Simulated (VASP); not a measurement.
Crystal: TePd.

```
Te Pd
1.0
     4.15887    0.00000    0.00000
    -2.07944    3.60169    0.00000
     0.00000    0.00000    5.61167
Te Pd
2 2
Direct
  0.33333 0.66667 0.25000
  0.66667 0.33333 0.75000
  0.00000 0.00000 0.00000
  0.00000 0.00000 0.50000
```

Program: VASP 6.6.1. Alike in all runs: task band structure; cell as given; k mesh 12 × 12 × 7; cutoff (eV) 520; smearing methfessel-paxton 0.1 eV.

Task: Order these runs on this cell by their pressure, lowest first.
A. level LDA; potentials or basis VASP PAW LDA potentials, release 64 (Te, Pd); spin off; further INCAR settings ALGO = Fast; EDIFF = 1e-06
B. level r2SCAN; potentials or basis VASP PAW PBE potentials, release 64 (Te, Pd); spin off; further INCAR settings ALGO = Normal; EDIFF = 1e-06
C. level PBEsol; potentials or basis VASP PAW PBE potentials, release 64 (Te, Pd); spin SOC, no magnetisation; further INCAR settings ALGO = Fast; EDIFF = 1e-06

Result: A (-2.5 GPa), C (0.1 GPa), B (4.0 GPa).

Caveats: the PAW data sets were made with another functional, which shifts forces and pressure a little (some runs).

Wall time of the runs with 4 atoms in the input: LDA band structure, 45 s; r2SCAN band structure, 3.1 min; PBEsol band structure with spin-orbit coupling, 4.6 min. They ran on 4 MPI ranks of Intel Xeon Platinum 8559C (Emerald Rapids). The times give a sense of scale, and aren't a controlled comparison. The hosts were shared with other jobs.
